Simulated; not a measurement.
Level of theory: DFT PBE, scalar-relativistic, plane waves, PAW. All cells share a 420 eV cutoff and Γ-centred k meshes spaced at most about 0.3 Å⁻¹ (2π included). No spin polarisation.

These are static total energies at zero pressure.

Question: Order these relaxed structures of ScBr3 by energy, lowest first, with the energy over the lowest of them.
A.

```
Sc Br
1.0
     5.02429    0.00000    0.00000
    -2.51215    4.35117    0.00000
     0.00000    0.00000    5.33786
Sc Br
1 3
Direct
  0.00000 0.00000 0.50000
  0.33333 0.66667 0.60259
  0.66667 0.33333 0.39741
  0.00000 0.00000 0.00000
```

B.

```
Sc Br
1.0
     5.30275    0.00000    0.00000
     0.00000    5.30275    0.00000
     0.00000    0.00000    5.30275
Sc Br
1 3
Direct
  0.00000 0.00000 0.00000
  0.50000 0.00000 0.00000
  0.00000 0.50000 0.00000
  0.00000 0.00000 0.50000
```

Answer: B (0 meV/atom), A (205 meV/atom). Forms: B ReO3 type, Pm-3m; A P-3m1. Counting Br atoms around Sc (those within 1.25 times the shortest such distance or 1.15 times the sum of covalent radii; a plus sign parts nearer from farther groups): B has Sc 6; A has Sc 2+6. Both come from invented guesses. The lowest form computed isn't among them: it has space group P6_3/mmc (No. 194), 45.0 Å³/atom, is reached from a Materials Project cell and lies 96 meV/atom below the best shown.

Cells relaxed within their symmetry can be saddle points. Some types were kept out of the candidates beforehand, so the set may lack a known form.
